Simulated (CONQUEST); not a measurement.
## ScIn3 under changes of volume

One of the cells (22.179 Å³/atom); the others are scaled copies at fixed shape and fractional positions:

```xyz
4
Lattice="4.4600 0.0000 0.0000 0.0000 4.4600 0.0000 0.0000 0.0000 4.4600" Properties=species:S:1:pos:R:3 pbc="T T T"
In    0.0000    2.2300    2.2300
In    2.2300    0.0000    2.2300
In    2.2300    2.2300    0.0000
Sc    0.0000    0.0000    0.0000
```

| Quantity | Value |
| --- | --- |
| Program | CONQUEST 1.3 |
| Functional | PBE |
| Potentials or basis | PseudoDojo NC PBE, DZP, grid of 48 × 48 × 48 points |
| k mesh | 6 × 6 × 6 |
| Occupations | fermi-dirac, width 0.05 eV |
| Spin | no spin polarisation |

```csv
volume (Å³/atom),energy over the lowest point (meV/atom),pressure (GPa)
20.848,70.92,9.8
21.292,?,?
21.736,31.62,5.7
22.179,16.38,4.8
22.623,7.18,2.1
23.066,3.03,1.1
23.510,0.00,0.9
```

Task: What does the run at 21.292 Å³/atom give?

Result: Energy over the lowest point 48.52 meV/atom; pressure 6.7 GPa.

Worked out: A Birch-Murnaghan fit of order 3 (a polynomial in V^(-2/3)) to the other rows has its minimum at 23.48 Å³/atom with B0 = V·E''(V) = 73 GPa (rough, since the energies scatter). It gives 48.84 meV/atom at 21.292 Å³/atom, against the run's 48.52, and -dE/dV = 7.2 GPa, against 6.7.

Energies are extrapolated to zero smearing.

Caveats: the basis of atomic orbitals isn't converged, which shifts pressures, moduli and gaps.

Timing: 7 timed runs behind this (PBE equation of state) took 94 s to 1.9 min of wall time each (median 1.7 min), on one thread of Intel Xeon Platinum 8581C (Emerald Rapids). Launch command: `OMP_NUM_THREADS=1 Conquest`. The hosts were shared with other jobs.
